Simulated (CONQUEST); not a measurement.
The system is BaO.

```
Ba O
1.0
     3.88909    0.00000    0.00000
     0.00000    3.88909    0.00000
     0.00000    0.00000    5.50000
Ba O
2 2
Direct
  0.00507 0.98866 0.99908
  0.50507 0.48866 0.49908
  0.00796 0.99855 0.50477
  0.50796 0.49855 0.00477
```

The cell isn't the ideal one: atoms moved at random, drawn with an rms of 0.05 Å.

Program: CONQUEST 1.3. Alike in all runs: task single point; level PBE; no spin polarisation; cell atoms moved at random, drawn with an rms of 0.05 Å; k mesh 7 × 7 × 5; smearing fermi-dirac 0.05 eV.

Q: Order these runs on this cell by their band gap on the k mesh, lowest first.
A. potentials or basis PseudoDojo NC PBE, DZP, grid cutoff 150 Ha
B. potentials or basis PseudoDojo NC PBE, SZ, grid cutoff 150 Ha
C. potentials or basis PseudoDojo NC PBE, DZ, grid cutoff 150 Ha

A: B (metal), A (1.86 eV), C (2.21 eV).

Caveats: the basis of atomic orbitals isn't converged, which shifts pressures, moduli and gaps; the atomic basis is small (some runs); spin-orbit coupling is left out, which moves the levels of the heavy elements (some runs); the box holds several primitive cells, so bands are folded and the points are those of the box's own zone (some runs); an odd mesh through Γ misses points on the zone boundary, where band edges often lie (some runs).

Time and hardware: 3 timed runs behind this (PBE single point) needed 24 s to 2 min of wall time each, on one thread of Intel Xeon Platinum 8488C (Sapphire Rapids). Launch command: `OMP_NUM_THREADS=1 Conquest`. The hosts were shared, so the times are rough.
